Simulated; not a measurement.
A 5-atom cell of BaZn2P2 started from a crystallographic database, relaxed with r2SCAN, was run in a PAW code under altered settings. All numbers are computed, without spin polarisation but where a row says otherwise.

```
CELL_PARAMETERS angstrom
-2.00063 2.00063 6.64279
2.00063 -2.00063 6.64279
2.00063 2.00063 -6.64279
ATOMIC_POSITIONS crystal
Ba 0.00000 0.00000 0.00000
Zn 0.75000 0.25000 0.50000
Zn 0.25000 0.75000 0.50000
P 0.35858 0.35858 0.00000
P 0.64142 0.64142 0.00000
```

The base run's other keys:
```yaml
kpoints:
  mp_grid: { grid: [4, 4, 4] }
hamiltonian:
  xc: hse06
scf:
  occupations: { method: fermi_dirac, width: 0.02 }
  n_extra_bands: 5
```

It takes 28 iterations with 2067 plane waves at 420 eV and 13 k points, and leaves a mean stress of +0.91 GPa. The gap over this mesh is 0.546 eV.

Outcomes, with energy and stress as changes against the base:
```
                              setting        outcome  ΔF (meV/atom)  Δ mean stress (GPa)  gap on the mesh (eV)  iterations
PBE hybrid, exx coeff 0.1, unscreened      converged              –                 +0.1                 0.391          20
                    basis.ecutwfc: 40  not converged              –                    –                     –          32
```
A dash marks a value that wasn't obtained or can't be compared. Stress is positive in compression.

- PBE hybrid, exx coeff 0.1, unscreened. That is 10 % exact exchange, at all ranges, against HSE06's 25 % screened at 0.208 1/Å. The mean stress moves by +0.1 GPa and the gap on the mesh by -0.155 eV (to 0.391). Totals of different functionals aren't comparable.
- basis.ecutwfc: 40. The loop closes, but the program refuses the state that it reached. Error: refused after 4 iterations: one_centre_occupation = 2.97e0 (threshold 2.00e0); read on the Zn atom at site 2 (counted from 0), in its partial waves of l = 0. The loop had accepted its state. The figure is how many electrons the atom's PAW partial-wave expansion lays in one spin orbital inside its sphere. […]

The runs are scalar-relativistic, without spin-orbit coupling.

The stress of a hybrid is loosely converged in these runs.

Time and hardware: 3 timed runs behind this (inputs of 5 atoms; 1 unconverged or failed) lasted 5 to 77 s of wall time each, on 4 threads (processor not recorded). Of these: HSE06 single point, 77 s. Launch command: `dft run input.yaml --threads 4 --pin off --max-ram 4608MiB --backend cpu --events-out ev --progress --plain --runs-dir out`. The program was a development build.
